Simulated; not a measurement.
LaOF: pressure and energy above given cell against volume ratio

Results calculated with an electronic-structure code, not measured. Plane-wave density functional theory, PAW datasets, Gaussian smearing 0.05 eV: equation of state, the given cell scaled in volume with shape and atoms relaxed at each volume.

The cell before it is scaled or strained (space group R-3m, No. 166):
```
LaOF
1.0
      2.0243     1.1687     6.7406
     -2.0243     1.1687     6.7406
      0.0000    -2.3374     6.7406
La O F
2 2 2
Direct
  0.24190 0.24190 0.24190
  0.75810 0.75810 0.75810
  0.12280 0.12280 0.12280
  0.87720 0.87720 0.87720
  0.37060 0.37060 0.37060
  0.62940 0.62940 0.62940
```

Settings of every row: paw set soft_2; functional r2SCAN; spin treatment none; moment partition spheres; spin axis none; wave cutoff 500 eV; k mesh 8x8x8; symmetry use detected.

Atom hubbard u: 0 on all atoms.

| row | volume ratio | V (Å³/atom) | pressure (GPa) | energy above given cell (meV per atom) |
| --- | --- | --- | --- | --- |
| 1 | 0.96 | 15.309 | 5.38 | 10.3 |
| 2 | 0.98 | 15.628 | ? | ? |
| 3 | 1 | 15.947 | 0.008 | 0 |
| 4 | 1.02 | 16.266 | -2.23 | 2.26 |
| 5 | 1.04 | 16.585 | -4.185 | 8.7 |
| 6 | 1.07 | 17.064 | -6.589 | 24.96 |

Question: what pressure and energy above given cell should row 2 give?

Worked fit of pressure. Take u = (V_r/V)^(2/3) − 1 with V_r = 16.266 Å³ an atom, which is twice the finite (Eulerian) strain; such expansions in the strain, on which the Birch-Murnaghan equation of state is built, carry the rest volume and the bulk modulus. The shown rows have u = 0.04125, 0.01329, 0, -0.01286, -0.03142. Least squares give pressure = −2.2286 + 158.727 × u + 626.42 × u² GPa; a straight line predicts inner rows, each left out in turn, worse (root mean square 0.4 against 0.023 GPa). The rows lie off it by -0.005, 0.016, -0.001, -0.019, 0.008 (root mean square 0.012 GPa). The pressure vanishes at u = 0.0133, or V = 15.95 Å³ an atom, and there the bulk modulus with shape and atoms relaxed is B = −V dP/dV = (2/3)(1 + u) dP/du = 119 GPa. The withheld row has u = 0.02703, so the fit gives −2.2286 + 158.727 × (0.02703) + 626.42 × (0.02703)² = 2.519 GPa.

The calculation gave 2.533 GPa. The fit lies 0.014 GPa (0.12 % of the column's range) below it; its largest miss of a shown row is 0.019 GPa.

Worked fit of energy above given cell. Take u = (V_r/V)^(2/3) − 1 with V_r = 16.266 Å³ an atom, which is twice the finite (Eulerian) strain; such expansions in the strain, on which the Birch-Murnaghan equation of state is built, carry the rest volume and the bulk modulus. The shown rows have u = 0.04125, 0.01329, 0, -0.01286, -0.03142. Least squares give energy above given cell = 2.249 − 327.5 × u + 12649.1 × u² meV per atom; a straight line predicts inner rows, each left out in turn, worse (root mean square 8.1 against 0.18 meV per atom). The rows lie off it by 0.04, -0.13, 0.01, 0.15, -0.07 (root mean square 0.096 meV per atom). Its lowest point lies at u = 0.0129, or V = 15.96 Å³ an atom, and the curvature there gives the bulk modulus with shape and atoms relaxed, B = (4/9)(1 + u)² E″(u)/V = 116 GPa. The withheld row has u = 0.02703, so the fit gives 2.249 − 327.5 × (0.02703) + 12649.1 × (0.02703)² = 2.64 meV per atom.

The calculation gave 2.47 meV per atom. The fit lies 0.17 meV per atom (6.9 % of the value, 0.68 % of the column's range) above it; its largest miss of a shown row is 0.15 meV per atom.

Wall time of the runs with 6 atoms in the input, where recorded: r2SCAN single point, 79 s; r2SCAN fixed-volume relaxation (5 runs), 93 s to 2 min each. They ran on 4 threads of AMD EPYC 7571. Launch command: `dft run input.yaml --threads 4 --pin off --max-ram 8192MiB --backend cpu --events-out ev --progress --plain --runs-dir out`. The times give a sense of scale, and aren't a controlled comparison. The hosts were shared, and the program was a development build.
